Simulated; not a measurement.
## SnO2: equation of state with LDA

SnO2:

```xyz
3
Lattice="0.0000 2.5741 2.5741 2.5741 0.0000 2.5741 2.5741 2.5741 0.0000" Properties=species:S:1:pos:R:3 pbc="T T T"
Sn    0.0000    0.0000    0.0000
O     3.8612    3.8612    3.8612
O     1.2871    1.2871    1.2871
```

Measurements of this composition are mostly on another form, of space group No. 136.

* Program: an electronic-structure code
* Task: equation of state
* Functional: LDA
* Potentials or basis: all-electron LAPW, scalar-relativistic
* Basis error allowed: 0.002 eV/atom
* k mesh: 9 × 9 × 9
* Occupations: fermi-dirac, width 0.05 eV
* Spin: no spin polarisation

- Equilibrium volume: 10.67 Å³/atom (rough: see the caveat)
- Bulk modulus: 222 GPa (rough)

Energy against volume, from the lowest point:
| volume (Å³/atom) | energy (meV/atom) |
| --- | --- |
| 10.689 | 0.00 |
| 10.916 | 3.82 |
| 11.144 | 13.51 |
| 11.371 | 28.42 |
| 11.599 | 48.04 |
| 11.826 | 71.77 |
| 12.054 | 99.10 |

All runs of the series together: 31 s on 2 threads of AMD EPYC 7R13 Processor (Zen 3) (shared host).

Caveat: the minimum lies near or beyond the end of the volumes run.
